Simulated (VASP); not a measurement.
# GaSe: single point with PBEsol

GaSe:

```
Ga Se
1.0
     1.94691    1.12405    8.85007
    -1.94691    1.12405    8.85007
     0.00000   -2.24810    8.85007
Ga Se
2 2
Cartesian
  0.0000 0.0000 25.1149
  0.0000 0.0000 0.9747
  0.0000 0.0000 6.4972
  0.0000 0.0000 11.6458
```

Measurements of this composition are mostly on another form, of space group No. 187.

The cell isn't the ideal one: functional PBEsol, strained and moved within the space group.

| Quantity | Value |
| --- | --- |
| Program | VASP 6.6.1 |
| Task | single point |
| Functional | PBEsol |
| Potentials or basis | VASP PAW PBE potentials, release 64 (Ga_d, Se) |
| Cutoff | 520 eV |
| k mesh | 9 × 9 × 9 |
| Occupations | gaussian, width 0.02 eV |
| Spin | no spin polarisation |
| Dipole correction | no |
| Further INCAR settings | ALGO = Fast; EDIFF = 1e-06; NBANDS = 27 |

```yaml
Pressure: -4.4 GPa
Largest_force: 3.690 eV/Å
Band_gap_on_the_k_mesh: none (metal or under the smearing width)
```

Forces on the atoms (eV/Å):
```
Ga   0.000  0.000  0.658
Ga   0.000  0.000  3.690
Se   0.000  0.000 -1.045
Se   0.000  0.000 -3.303
```

Stress tensor (GPa, compression positive):
```
-3.29  0.00  0.00
 0.00 -3.29  0.00
 0.00  0.00 -6.56
```

Levels at points of the mesh, in eV from the Fermi level:
```csv
k point,band 15,band 16,band 17,band 18,band 19,band 20,band 21,band 22,band 23,band 24
"(0.00, 0.00, 0.00)",-3.00,-3.00,-2.09,-0.20,0.03,0.03,2.28,2.74,2.74,5.05
```

It took 25 min on 1 thread of Intel(R) Xeon(R) Platinum 8259CL CPU @ 2.50GHz (Skylake/Cascade Lake) (shared host), peak memory 0.83 GiB.

Caveat: the PAW data sets were made with another functional, which shifts forces and pressure a little.
